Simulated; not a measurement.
Here is a calculation.

File input.yaml:

```yaml
crystal:
  lattice:
    - [4.09707926, 0.0, 0.0]
    - [0.0, 4.09707926, 0.0]
    - [0.0, 0.0, 8.78583658]
  atoms:
    - { symbol: Te, position: [0.0, 0.5, 0.38058654] }
    - { symbol: Te, position: [0.5, 0.0, 0.61941346] }
    - { symbol: Sn, position: [0.5, 0.5, 0.0] }
    - { symbol: Sn, position: [0.0, 0.0, 0.0] }
    - { symbol: Zr, position: [0.0, 0.5, 0.73643463] }
    - { symbol: Zr, position: [0.5, 0.0, 0.26356537] }
hamiltonian:
  xc: pbesol
  pseudopotentials: { kind: paw_fr }
magnetization:
  noncollinear: true
  spin_orbit: true
kpoints:
  mp_grid: { grid: [7, 7, 3] }
  band_path:
    path:
      - [[0.0, 0.0, 0.0], [0.0, 0.5, 0.0], [0.5, 0.5, 0.0], [0.0, 0.0, 0.0], [0.0, 0.0, 0.5], [0.0, 0.5, 0.5], [0.5, 0.5, 0.5], [0.0, 0.0, 0.5]]
      - [[0.0, 0.5, 0.0], [0.0, 0.5, 0.5]]
      - [[0.5, 0.5, 0.0], [0.5, 0.5, 0.5]]
    npoints: 14
scf:
  occupations: { method: fermi_dirac, width: 0.05 }
  n_extra_bands: 15
output:
  forces: true
  stress: true
  eigenvalues: true
  fatbands: false
```

Potentials or basis: built-in PAW.

Run with:

```console
$ dft run input.yaml --threads 2 --pin off --max-ram 5632MiB --backend cpu --events-out ev --progress --plain --runs-dir out
```

Problem. Estimate the pressure.

Solution. -3.3 GPa.

Problem. What does it give for the band gap along the path?

Solution. None (metal or under the smearing width).

Problem. What does it give for the largest force?

Solution. 0.045 eV/Å.

Forces on the atoms (eV/Å):
```
Te   0.000  0.000  0.045
Te   0.000  0.000 -0.045
Sn   0.000  0.000  0.000
Sn   0.000  0.000  0.000
Zr   0.000  0.000 -0.017
Zr   0.000  0.000  0.017
```

Caveat: the PAW data sets come from PBE, with cores solved anew for the run's functional, which leaves a small shift of forces and pressure.

The PBEsol band structure with spin-orbit coupling behind this (6 atoms in its input) took 90 s (wall time) on 2 threads of AMD EPYC 9R45 (Zen 5), with a peak memory of 2.1 GiB. The host was shared, so the time is rough. The program was a development build.
